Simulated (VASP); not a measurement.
Crystal: In2Ni3S2.

```
CELL_PARAMETERS angstrom
2.68884 1.55240 4.49403
-2.68884 1.55240 4.49403
0.00000 -3.10481 4.49403
ATOMIC_POSITIONS crystal
In 0.50000 0.50000 0.50000
In 0.00000 0.00000 0.00000
Ni 0.50000 0.00000 0.00000
Ni 0.00000 0.50000 0.00000
Ni 0.00000 0.00000 0.50000
S 0.72308 0.72308 0.72308
S 0.27692 0.27692 0.27692
```

The cell is a database's computed one.

| Item | Value |
| --- | --- |
| Program | VASP 6.6.1 |
| Task | relaxation of cell and atoms |
| Functional | PBEsol |
| Potentials or basis | VASP PAW PBE potentials, release 64 (In_d, Ni, S) |
| Cutoff | 600 eV |
| k mesh | 8 × 8 × 8 |
| Occupations | methfessel-paxton, width 0.1 eV |
| Spin | no spin polarisation |

At the start: pressure -2.5 GPa; volume 16.08 Å³/atom.

Q: Where does the relaxation end?

A: Over 10 steps the energy falls by 3.5 meV/atom and the volume is 15.63 Å³/atom (-2.8 %); space group R-3m (No. 166, to 0.05 Å).

The path:
```csv
step,energy change (eV),largest force (eV/Å),pressure (GPa),volume (Å³)
1,0.0000,0.0158,-2.46,112.55
2,-0.0088,0.5078,1.84,108.58
3,-0.0178,0.2950,0.01,110.24
4,-0.0237,0.1057,0.00,109.76
5,-0.0245,0.0144,-0.13,109.53
6,-0.0245,0.0101,-0.08,109.47
7,-0.0245,0.0042,-0.08,109.48
8,-0.0246,0.0016,-0.08,109.50
9,-0.0246,0.0131,0.13,109.37
10,-0.0246,0.0093,0.06,109.41
```

Final structure:
```
In Ni S
1.0
     2.65868    1.53499    4.46817
    -2.65868    1.53499    4.46817
     0.00000   -3.06998    4.46817
In Ni S
2 3 2
Direct
  0.50000 0.50000 0.50000
  0.00000 0.00000 0.00000
  0.50000 0.00000 0.00000
  0.00000 0.50000 0.00000
  0.00000 0.00000 0.50000
  0.72150 0.72150 0.72150
  0.27850 0.27850 0.27850
```

Caveat: the PAW data sets were made with another functional, which shifts forces and pressure a little; the run has no spin polarisation.

Cost: the PBEsol cell relaxation behind this (7 atoms in its input) took 12 min of wall time on 4 MPI ranks of Intel Xeon Platinum 8488C (Sapphire Rapids). The command was `mpirun -np 4 vasp_std > vasp.out`. The host was shared, so the time is rough.
